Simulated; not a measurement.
**NiTe2 (P-3m1): one cell under locks on the spin (series 3)**

What does it cost to force the spins of NiTe2 (P-3m1) into other sizes and orders? Cell and atoms stay fixed.

The COD entry's cell or inner coordinates are ideal or old and differ from later refinements, so a difference from it is no clean test against experiment.

Program: an electronic-structure code. Level of theory: DFT LDA without U, plane waves, PAW. These are calculated values, not measurements.

1 further run of the same task is left out (it didn't finish).

### 1 Starting point

It takes space group P-3m1 (No. 164, trigonal). The conventional cell has a = 3.861 Å, b = 3.861 Å, c = 5.297 Å, α = 90.00°, β = 90.00°, γ = 120.00°. Ni (site symmetry -3m) has 6 Te at 2.59 Å as nearest neighbours. Te (site symmetry 3m) is surrounded by 3 Ni at 2.59 Å.

Coordinates:

```
Ni Te
1.0
     3.86100    0.00000    0.00000
    -1.93050    3.34372    5.29700
     0.00000    0.00000   10.59400
Ni Te
2 4
Direct
  0.00000 0.00000 0.00000
  0.00000 0.00000 0.50000
  0.33333 0.66667 0.79167
  0.66667 0.33333 0.20833
  0.33333 0.66667 0.29167
  0.66667 0.33333 0.70833
```

The runs: total moment locked, 8.00 μB per cell; ferromagnetic start, free, default search; total moment held at first, then free, 4.00 μB per cell; antiferromagnetic start, free.

An earlier series on this cell reached its lowest free state from «antiferromagnetic site moments held at first, then free», perhaps among other starts (it ended without moments).

### 2 Total moment locked, 8.00 μB per cell

The input, input.yaml:

```yaml
crystal:
  lattice:
    - [3.86099755, 0.0, 0.0]
    - [-1.93049878, 3.34372196, 5.29699907]
    - [0.0, 0.0, 10.59399814]
  atoms:
    - { symbol: Ni, position: [0.0, 0.0, 0.0], spin: 4.0 }
    - { symbol: Te, position: [0.3333333333, 0.6666666667, 0.7916666667] }
    - { symbol: Te, position: [0.6666666667, 0.3333333333, 0.2083333334] }
    - { symbol: Ni, position: [0.0, 0.0, 0.5], spin: 4.0 }
    - { symbol: Te, position: [0.3333333333, 0.6666666667, 0.2916666666] }
    - { symbol: Te, position: [0.6666666667, 0.3333333333, 0.7083333334] }
basis:
  ecutwfc: 420
  ecutrho_ratio: 4
kpoints:
  mp_grid: { grid: [6, 6, 6] }
hamiltonian:
  xc: lda
scf:
  occupations: { method: gaussian, width: 0.05 }
  lower_state_search: "off"
  max_iter: 150
output:
  forces: true
  stress: true
  eigenvalues: true
  populations: true
  hubbard: { sites: [{ site: 0, l: d }, { site: 3, l: d }] }
magnetization:
  spin_polarized: true
  initial_magnetization: 8.0
  spin_locking: { lock_magnetization: hard }
```

The lock stays on to the end, so the result is a constrained state.

Launch:

```
$ dft run input.yaml --threads 4 --pin off --max-ram 6144MiB --backend cpu --events-out ev --progress --plain --runs-dir out
```

Output:

```text
Warning: output.stress: scf.convergence.dr2_threshold = 1e-7 eV (the SCF's general default) is looser than the 6e-10 eV advised for a printed stress (1e-10 eV for each atom of the cell: 6). What an SCF threshold leaves in a stress goes as its square root, and in the free energy as the threshold itself, and one threshold admits the most on a small cell: of the crystals measured, under no hybrid functional and no lock of the moments, on runs that ended without the residual-converged pass, on stresses that held no estimate of that error, the worst erred by over 100 MPa in a component at 1e-7 eV an atom and by under 5 at 1e-10. Set scf.convergence.dr2_threshold to 6e-10 eV or tighter. The threshold is an SCF's pass mark: one that does not reach it within its budget of iterations ends unconverged, or closes short of it on a stop that the run arms, and scf.convergence.dr2_threshold's page says what that costs each kind of run
Warning: RAYON_NUM_THREADS=4 ignored (pool sized by the plan → 4); use --threads N
Engine: dft, aarch64-unknown-linux-gnu
Pseudopotentials: kind: paw
Pseudopotential: Ni, paw, valence charge 18, recommended cutoff 420 eV (normal), Ni.paw
Pseudopotential: Te, paw, valence charge 16, recommended cutoff 420 eV (normal), Te.paw
Functional definition: SPW92
  exchange = slater_x
  correlation = pw_c
Crystal: 6 atoms, lattice volume = 136.770 Å³
Basis set: ecut = 420 eV, 2657 PW (Γ)
Bands: 65, of which v1, the nominal top of the filled ones, is band 50 counted from 1 (49 counted from 0)
Symmetry: 8 space group operations
Space group: P-3m1 (ITA 164), of the structure as read, at distance tolerance 5.2e-5 Å
Magnetic group: BNS 164.85 (UNI 1315), of the structure as read, at distance tolerance 5.2e-5 Å
k-points: 68 of 216
Non-local potential: Ni, projectors of the file, l = 0: 3, l = 1: 2, l = 2: 3, l = 3: 1
Non-local potential: Te, projectors of the file, l = 0: 2, l = 1: 2, l = 2: 2, l = 3: 2
PAW form: soft (Blöchl's): semilocal exchange-correlation on the pseudo side does not see the compensation charge
PAW frozen core: Ni, regenerated for the run's functional, and the local potential with it (the file was generated under x = pbe(κ = 0.804, μ = 0.2195149727645171), c = pbe(β = 0.06672455060314922))
PAW frozen core: Te, regenerated for the run's functional, and the local potential with it (the file was generated under x = pbe(κ = 0.804, μ = 0.2195149727645171), c = pbe(β = 0.06672455060314922))
PAW one-centre angular grid: Ni, 590 points (default); XC on 64 Gauss nodes
PAW one-centre angular grid: Te, 590 points (default); XC on 64 Gauss nodes
Initial density: superposition of atomic densities (chi_scale 0.1, normalization cell)
Starting moments: Σ|m| = 8 μB on 2 of 6 sites
Initial wavefunctions: pseudopotential atomic-orbital guess
Functional: x = slater, c = lda
SCF iter   1: F=—  HF=-38847.791102 eV  |F-HF|=—  |Δ(HF+E_count)|=         —  Δρ=1.69e-1 (↑1.09e-1 ↓1.69e-1)  dr2=6.71e0  dr2_m=2.42e1  M=8.000 μB ∫|m|=8.000 μB  β_m=0.30  ethr=3.10e-3  ⟨swp⟩=7.7  Hψ=36203  notcnv=0  defer=67
preconditioner: auto → Kerker (q_TF=auto, 2.590 Å⁻¹)  [metal: Δε(μ)=0.025 eV  Ē_g=9.358 eV  σ=0.050 eV  W_gap=0.27  n_scr=46 (ndim 8)  ℏωp=21.1 eV  f_vac=0.004  D(μ)=4.78/eV (n_scr^D=38)]
spin=Collinear: Kerker preconditioning applied to the charge; magnetization (m = ρ↑ − ρ↓) channel mixes plain (no charge-response kernel on spin).
SCF iter   2: F=—  HF=-38849.042922 eV  |F-HF|=—  |Δ(HF+E_count)|=    1.25e0  Δρ=9.12e-2 (↑9.12e-2 ↓6.98e-2)  dr2=8.16e-1  dr2_m=8.01e0  M=8.000 μB ∫|m|=8.000 μB  β_m=0.46  ethr=3.10e-3  ⟨swp⟩=2.4  Hψ=13277  notcnv=0  defer=1038
SCF iter   3: F=—  HF=-38852.655559 eV  |F-HF|=—  |Δ(HF+E_count)|=    3.61e0  Δρ=1.67e-1 (↑1.39e-2 ↓1.67e-1)  dr2=2.77e1  dr2_m=9.94e0  M=8.000 μB ∫|m|=8.000 μB  β_m=0.24  ethr=8.16e-4  ⟨swp⟩=3.4  Hψ=18572  notcnv=0  defer=1046  recentre
SCF iter   4: F=—  HF=-38850.183085 eV  |F-HF|=—  |Δ(HF+E_count)|=    2.47e0  Δρ=3.65e-2 (↑3.65e-2 ↓2.84e-2)  dr2=3.25e-1  dr2_m=1.28e0  M=8.000 μB ∫|m|=8.000 μB  β_m=0.53  ethr=8.16e-4  ⟨swp⟩=3.5  Hψ=19497  notcnv=0  defer=1051
SCF iter   5: F=—  HF=-38850.275152 eV  |F-HF|=—  |Δ(HF+E_count)|=   9.21e-2  Δρ=2.66e-3 (↑2.66e-3 ↓2.55e-3)  dr2=1.21e-1  dr2_m=8.09e-4  M=8.000 μB ∫|m|=8.000 μB  β_m=0.64  ethr=3.25e-4  ⟨swp⟩=2.5  Hψ=15563  notcnv=0  defer=1071
SCF iter   6: F=—  HF=-38850.269976 eV  |F-HF|=—  |Δ(HF+E_count)|=   5.18e-3  Δρ=8.62e-3 (↑1.05e-3 ↓8.62e-3)  dr2=9.16e-2  dr2_m=1.96e-2  M=8.000 μB ∫|m|=8.000 μB  β_m=0.82  ethr=1.21e-4  ⟨swp⟩=2.0  Hψ=10168  notcnv=0  defer=1071
SCF iter   7: F=—  HF=-38850.265041 eV  |F-HF|=—  |Δ(HF+E_count)|=   4.93e-3  Δρ=3.46e-3 (↑1.26e-3 ↓3.46e-3)  dr2=1.91e-2  dr2_m=1.65e-3  M=8.000 μB ∫|m|=8.000 μB  β_m=0.78  ethr=9.16e-5  ⟨swp⟩=1.0  Hψ=7806  notcnv=0  defer=1071
SCF iter   8: F=—  HF=-38850.262779 eV  |F-HF|=—  |Δ(HF+E_count)|=   2.26e-3  Δρ=1.67e-3 (↑2.36e-4 ↓1.67e-3)  dr2=5.63e-3  dr2_m=7.03e-4  M=8.000 μB ∫|m|=8.000 μB  β_m=0.89  ethr=1.91e-5  ⟨swp⟩=2.0  Hψ=10134  notcnv=0  defer=1071
SCF iter   9: F=—  HF=-38850.262465 eV  |F-HF|=—  |Δ(HF+E_count)|=   3.14e-4  Δρ=9.90e-4 (↑1.43e-4 ↓9.90e-4)  dr2=1.77e-3  dr2_m=2.40e-4  M=8.000 μB ∫|m|=8.000 μB  β_m=0.83  ethr=5.63e-6  ⟨swp⟩=1.0  Hψ=8459  notcnv=0  defer=1071
SCF iter  10: F=—  HF=-38850.262345 eV  |F-HF|=—  |Δ(HF+E_count)|=   1.20e-4  Δρ=3.60e-4 (↑6.76e-5 ↓3.60e-4)  dr2=2.28e-4  dr2_m=2.81e-5  M=8.000 μB ∫|m|=8.000 μB  β_m=0.91  ethr=1.77e-6  ⟨swp⟩=1.8  Hψ=8302  notcnv=0  defer=1071
SCF iter  11: F=—  HF=-38850.262332 eV  |F-HF|=—  |Δ(HF+E_count)|=   1.35e-5  Δρ=1.43e-4 (↑3.76e-5 ↓1.43e-4)  dr2=4.16e-5  dr2_m=3.61e-6  M=8.000 μB ∫|m|=8.000 μB  β_m=0.96  ethr=2.28e-7  ⟨swp⟩=1.0  Hψ=8105  notcnv=0  defer=1071
SCF iter  12: F=—  HF=-38850.262308 eV  |F-HF|=—  |Δ(HF+E_count)|=   2.35e-5  Δρ=4.24e-5 (↑9.53e-6 ↓4.24e-5)  dr2=3.37e-6  dr2_m=3.61e-7  M=8.000 μB ∫|m|=8.000 μB  β_m=0.98  ethr=4.16e-8  ⟨swp⟩=1.0  Hψ=7846  notcnv=0  defer=1071
SCF iter  13: F=-38850.262308 eV  HF=-38850.262308 eV  |F-HF|=6.61e-9  |Δ(HF+E_count)|=   2.14e-7  Δρ=3.51e-6 (↑2.33e-6 ↓3.51e-6)  dr2=3.30e-8  dr2_m=6.72e-9  M=8.000 μB ∫|m|=8.000 μB  ethr=1.00e-10  ⟨swp⟩=11.4  Hψ=46795  notcnv=0
SCF 1 converged in 13 iterations: F = -38850.262308 eV  dr2 = 3.30e-8
SCF converged after 13 iterations
Stability checked in part: among states of this total moment the steps that led to this state did not find it unstable. No probe was made; neither looks for a lower state of another moment (fixed_total_moment; see scf.lower_state_search)
Magnetization: 8.0000 μB (54.0000 up, 46.0000 down)
Absolute magnetization: 8.0045 μB (∫|ρ↑−ρ↓|, with the PAW one-centre terms)
Spin contamination: 0.0053 ħ² per cell (⟨S²⟩ above its minimum at these occupations)
Per-site moments (μB) at R_I (Å): [(1.3761094260488322, 1.0695400462509002), (0.6258058032194108, 1.0695400462509004), (0.6258058032194103, 1.0695400462509002), (1.3761094260488325, 1.0695400462509), (0.62580580321941, 1.0695400462509), (0.6258058032194109, 1.0695400462509006)]
Free energy (F): -38850.262308 eV
Harris-Foulkes:  -38850.262308 eV  (|F-HF|=6.61e-9)
Internal energy: -38850.255791 eV  (E = F + TS)
E sigma→0 (E₀):  -38850.259050 eV
Entropy (-TS):   -0.006517 eV (-1.086 meV/atom)
Fermi energy:    12.122763 (↑ 14.283316, ↓ 10.297455) eV
--- Per-component energies (eV) ---
  E_band       = -1658.958944
  E_kinetic    = 1302.307304
  E_local      = -14081.374931  (includes V_loc(G=0)·N_el)
  E_nonlocal   = 66.480077
  E_hartree    = 7142.119762
  E_xc         = -666.989568
  E_vxc        = -641.699026  (∫ρ·V_xc dr)
  E_paw        = -21171.322596  (= ΣΔE_a)
  E_vpaw       = -2588.921443  (= ΣTr[D̂ρ^β])
  E_aug_tail   = 0.000222  (compensation charges beyond the density's cutoff)
  E_ewald      = -11445.058946
  E_core_change = 3.582886  (= ΣΔE_core)
  E_smearing   = -0.006517  (= −TS)
  E_closure    = -0.000000  (closes the sum)
  Σ components = -38850.262308   (vs F -38850.262308, Δ=0.00e0)
--- Forces (eV/Å), atoms counted from 1 ---
  atom   1  Ni    -0.00000000    -0.00000000     0.00000000
  atom   2  Te     0.00000000    -0.00643087     0.52461240
  atom   3  Te    -0.00000000     0.00643087    -0.52461240
  atom   4  Ni    -0.00000000    -0.00000000     0.00000000
  atom   5  Te     0.00000000    -0.00643087     0.52461240
  atom   6  Te    -0.00000000     0.00643087    -0.52461240
  max |Σ_I F_I| component: 1.11e-16 eV/Å
--- Stress (GPa, compression-positive) ---
        5.677980      -0.000000       0.000000
       -0.000000       5.702393      -0.067509
        0.000000      -0.067509      12.081993
  P = ⅓ Tr σ = 7.8208 GPa (78.208 kbar)
--- Band table (eV; the first three rows and the last of 136) ---
  k-point 0 ↑: bands = ["-92.1981", "-92.1981", "-53.0340", "-53.0338", "-53.0310", "-53.0305", "-52.9613", "-52.9612", "-24.9333", "-24.9332", "-24.9305", "-24.9292", "-24.9256", "-24.9205", "-24.9199", "-24.9171", "-24.9160", "-24.9157", "-24.9157", "-24.9094", "-24.9093", "-24.9091", "-24.9077", "-24.9035", "-24.9030", "-24.9030", "-24.9023", "-24.8980", "-2.0981", "0.3464", "0.3580", "1.1964", "5.2044", "5.5282", "6.0651", "7.3862", "7.3882", "7.5918", "8.0357", "8.5582", "8.5615", "8.6818", "8.6865", "8.8154", "9.0714", "9.6100", "11.2175", "11.7231", "11.9210", "11.9216", "12.2400", "12.2417", "12.3546", "13.9481", "15.2823", "15.8343", "16.6266", "16.8637", "17.8932", "18.0444", "18.0457", "18.9200", "21.3440", "21.3463", "21.4048"]
  k-point 1 ↑: bands = ["-92.1981", "-92.1981", "-53.0340", "-53.0338", "-53.0310", "-53.0305", "-52.9613", "-52.9612", "-24.9333", "-24.9328", "-24.9300", "-24.9289", "-24.9275", "-24.9200", "-24.9187", "-24.9179", "-24.9163", "-24.9155", "-24.9153", "-24.9100", "-24.9099", "-24.9088", "-24.9081", "-24.9039", "-24.9023", "-24.9023", "-24.9021", "-24.8984", "-1.9895", "0.0689", "0.3871", "1.0972", "5.5406", "5.7629", "6.2642", "7.3651", "7.4223", "7.6235", "8.1173", "8.5289", "8.5399", "8.5828", "8.7002", "8.8388", "9.0607", "9.6791", "10.7484", "11.1778", "11.2579", "11.9206", "11.9761", "12.6253", "12.8666", "13.7291", "15.8483", "15.8668", "16.3209", "17.1999", "17.8734", "17.9973", "18.0462", "19.8125", "19.8878", "20.7014", "20.7591"]
  k-point 2 ↑: bands = ["-92.1981", "-92.1981", "-53.0339", "-53.0339", "-53.0309", "-53.0306", "-52.9613", "-52.9612", "-24.9332", "-24.9315", "-24.9303", "-24.9296", "-24.9272", "-24.9213", "-24.9187", "-24.9176", "-24.9162", "-24.9149", "-24.9147", "-24.9120", "-24.9098", "-24.9083", "-24.9079", "-24.9050", "-24.9016", "-24.9015", "-24.9014", "-24.8994", "-1.6704", "-0.5361", "0.4807", "0.8745", "6.0896", "6.2607", "6.9511", "7.3812", "7.5159", "7.6714", "8.2280", "8.4109", "8.4272", "8.4761", "8.8721", "8.9227", "9.0473", "9.8476", "9.9307", "10.0715", "10.5952", "10.9422", "12.4219", "12.9878", "13.2401", "13.4565", "16.0180", "16.1935", "16.5201", "17.5749", "17.8204", "17.8751", "18.3773", "19.5565", "19.5568", "20.0572", "20.3915"]
  k-point 67 ↓: bands = ["-90.6705", "-90.6705", "-51.5519", "-51.5518", "-51.5495", "-51.5495", "-51.4838", "-51.4838", "-24.7488", "-24.7427", "-24.7404", "-24.7398", "-24.7376", "-24.7374", "-24.7335", "-24.7316", "-24.7314", "-24.7306", "-24.7303", "-24.7291", "-24.7270", "-24.7245", "-24.7204", "-24.7168", "-24.7164", "-24.7146", "-24.7141", "-24.7135", "0.4578", "0.8730", "1.2974", "1.6654", "6.7930", "6.8821", "6.9396", "7.6920", "8.1138", "8.4201", "8.6742", "8.8559", "9.2934", "9.4797", "9.9035", "9.9173", "9.9367", "9.9891", "10.2125", "10.2332", "10.4584", "11.3291", "12.1627", "12.8128", "13.5034", "14.3992", "16.0045", "18.0665", "18.5803", "18.8106", "18.9474", "19.4307", "19.8660", "20.6956", "20.9171", "21.1903", "21.4159"]
--- Löwdin populations: 6 sites ---
  site symbol       q [e]    m [muB]
     0     Ni     17.4440     1.1849
     1     Te     16.1267     1.3590
     2     Te     16.1267     1.3590
     3     Ni     17.4440     1.1849
     4     Te     16.1267     1.3590
     5     Te     16.1267     1.3590
  spilling = 0.006053 (of n_electrons = 100.000000)
--- Occupation matrices: 2 shells (Löwdin-built; ε = 2.00e-2, provisional) ---
  Ni0 d_3D: site group D3d (-3m); on the run's cell C2h (2/m)
  Ni0 d_3D up     Tr n = 4.9488  λ = 0.987 0.987 0.991 0.992 0.992  [5× z2 0.20 Eg(0.80)/Ag(0.60)]
  Ni0 d_3D dn     Tr n = 3.7897  λ = 0.685 0.688 0.791 0.811 0.816  [2× xz 0.30 Eg(1.00)/Ag(0.50) | 3× z2 0.33 Eg(0.67)/Ag(0.67)]
  Ni3 d_3D: site group D3d (-3m); on the run's cell C2h (2/m)
  Ni3 d_3D up     Tr n = 4.9488  λ = 0.987 0.987 0.991 0.992 0.992  [5× z2 0.20 Eg(0.80)/Ag(0.60)]
  Ni3 d_3D dn     Tr n = 3.7897  λ = 0.685 0.688 0.791 0.811 0.816  [2× xz 0.30 Eg(1.00)/Ag(0.50) | 3× z2 0.33 Eg(0.67)/Ag(0.67)]
  Tr n, λ and their labels are of the run-group-symmetrised matrices; stabiliser: 8 of 16 elements of G0×{1,Θ} (closed), max defect 1.2e-15 at τ = 4.2e-3
```

Wall time 25 s (4 threads of Arm Neoverse V2, shared host); peak memory 1.1 GiB.

Result: no gap, pressure 7.8 GPa, moments in spheres Ni 1.38; Te 0.63 μB, largest force component 0.52 eV/Å, 8 symmetry operations imposed.

How the shells are filled (orbitals counted by the eigenvalues of the occupation matrices):

```tsv
shell	channel	electrons	over 0.8	0.2 to 0.8	under 0.2
Ni 3d (atom 1)	up	4.95	5	0	0
Ni 3d (atom 1)	down	3.79	2	3	0
```

### 3 Ferromagnetic start, free, default search

Edit input.yaml of step 2 so:

```diff
@@ -21,4 +21,2 @@
   occupations: { method: gaussian, width: 0.05 }
-  lower_state_search: "off"
-  max_iter: 150
 output:
@@ -31,3 +29 @@
   spin_polarized: true
-  initial_magnetization: 8.0
-  spin_locking: { lock_magnetization: hard }
```

Launch:

```
$ dft run input.yaml --threads 4 --pin off --max-ram 6144MiB --backend cpu --events-out ev --progress --plain --runs-dir out
```

Output, cut to the lines that bear on the results:

```text
Warning: where an SCF of this run starts from atoms to list the orders of its open shells, Ni (sites 0, 3, from 0) starts with 2.00 μB on its 3d shell, in the place of the 4.00 μB that the deck gives it: its open shells can hold no more by Hund's first rule. To start from spheres of the [...]
Warning: RAYON_NUM_THREADS=4 ignored (pool sized by the plan → 4); use --threads N
[...]
[... 4 set-up lines as earlier in the session ...]
[...]
Crystal: 6 atoms, lattice volume = 136.770 Å³
Basis set: ecut = 420 eV, 2657 PW (Γ)
Bands: 65, of which v1, the nominal top of the filled ones, is band 50 counted from 1 (49 counted from 0)
[... 2 set-up lines as earlier in the session ...]
Magnetic group: BNS 164.85 (UNI 1315), of the structure as read, at distance tolerance 5.2e-5 Å
k-points: 68 of 216
[...]
Starting moments: Σ|m| = 8 μB on 2 of 6 sites
[...]
WARN: the starting moments were not kept: the SCF closed with an absolute magnetisation of 1.4e-6 μB, where they sum to 8 μB in size (2 sites). That is at most 0.1 of that sum. Measured as dr2_m measures the in/out step, that magnetisation stands 1.3e-12 eV from none, at or under the [...]
       -0.000000      -5.220680       0.169842
       -0.000000       0.169842      -5.632976
  P = ⅓ Tr σ = -5.4561 GPa (-54.561 kbar)
--- Band table (eV; the first three rows and the last of 136) ---
[...]
--- Löwdin populations: 6 sites ---
  site symbol       q [e]    m [muB]
     0     Ni     17.5976     0.0000
     1     Te     16.0481     0.0000
     2     Te     16.0481     0.0000
     3     Ni     17.5976     0.0000
     4     Te     16.0481     0.0000
     5     Te     16.0481     0.0000
  spilling = 0.006123 (of n_electrons = 100.000000)
--- Occupation matrices: 2 shells (Löwdin-built; ε = 2.00e-2, provisional) ---
  Ni0 d_3D: site group D3d (-3m); on the run's cell C2h (2/m)
  Ni0 d_3D up     Tr n = 4.4630  λ = 0.786 0.790 0.958 0.964 0.964  [2× xz 0.33 Eg(1.00)/Ag(0.50) | 3× z2 0.33 Eg(0.67)/Ag(0.67)]
  Ni0 d_3D dn     Tr n = 4.4630  λ = 0.786 0.790 0.958 0.964 0.964  [2× xz 0.33 Eg(1.00)/Ag(0.50) | 3× z2 0.33 Eg(0.67)/Ag(0.67)]
  Ni3 d_3D: site group D3d (-3m); on the run's cell C2h (2/m)
  Ni3 d_3D up     Tr n = 4.4630  λ = 0.786 0.790 0.958 0.964 0.964  [2× xz 0.33 Eg(1.00)/Ag(0.50) | 3× z2 0.33 Eg(0.67)/Ag(0.67)]
  Ni3 d_3D dn     Tr n = 4.4630  λ = 0.786 0.790 0.958 0.964 0.964  [2× xz 0.33 Eg(1.00)/Ag(0.50) | 3× z2 0.33 Eg(0.67)/Ag(0.67)]
  Tr n, λ and their labels are of the run-group-symmetrised matrices; stabiliser: 16 of 16 elements of G0×{1,Θ} (closed), max defect 3.0e-7 at τ = 4.2e-3
```

Run time: 28 s. Hardware: 4 threads of Arm Neoverse V2, shared host; peak memory 1.1 GiB.

Result: no gap, pressure -5.5 GPa, no moment over 0.05 μB in any sphere, largest force component 0.41 eV/Å, 8 symmetry operations imposed.

The shells' filling, with natural orbitals sorted by occupation:

```tsv
shell	channel	electrons	over 0.8	0.2 to 0.8	under 0.2
Ni 3d (atom 1)	up	4.46	3	2	0
Ni 3d (atom 1)	down	4.46	3	2	0
```

[end of part 1 of 2]
